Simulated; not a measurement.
Notes on ZnPd

```xyz
4
Lattice="4.0944 0.0000 0.0000 0.0000 4.0944 0.0000 0.0000 0.0000 3.3414" Properties=species:S:1:pos:R:3 pbc="T T T"
Zn    0.0000    2.0472    1.6707
Zn    2.0472    0.0000    1.6707
Pd    0.0000    0.0000    0.0000
Pd    2.0472    2.0472    0.0000
```

The numbers come from plane-wave PAW DFT: r2SCAN, no spin polarisation, 500 eV, 8×8×10 Γ-centred k points, fermi-dirac occupations (width 0.1 eV). Nothing was relaxed.

Electronic structure: It is a metal, with about 0.72 states/eV a cell as the mean within 0.25 eV of the Fermi level.
Stress: The pressure is -0.9 GPa (compression positive), so with the atoms held at these fractions the cell would first shrink.
Forces: The forces vanish by the symmetry of the sites.
Charges: Bader charges in e: Zn +0.47, Pd -0.47. In the mean Zn gives up most and Pd takes most.
Formation energy: -0.59 eV an atom against the elements' usual phases (free molecules for gases, crystals otherwise, with no correction for O₂ or N₂), so it is bound against them; other compounds may still compete. Relaxing would lower it.
Contacts: Zn–Pd at 2.64 Å: least valence density 0.28 e/Å³ and ELF 0.20 there. Zn–Zn at 2.90 Å: least valence density 0.18 e/Å³ and ELF 0.26 there. Pd–Pd at 2.90 Å: least valence density 0.25 e/Å³ and ELF 0.23 there. These are pseudo-fields; inside the PAW spheres they differ from the all-electron ones.

Origin: a database entry at a rescaled volume.

Run time: the run behind this (4 atoms in its input) took 45 s of wall time on one thread (processor not recorded). The program was a development build.
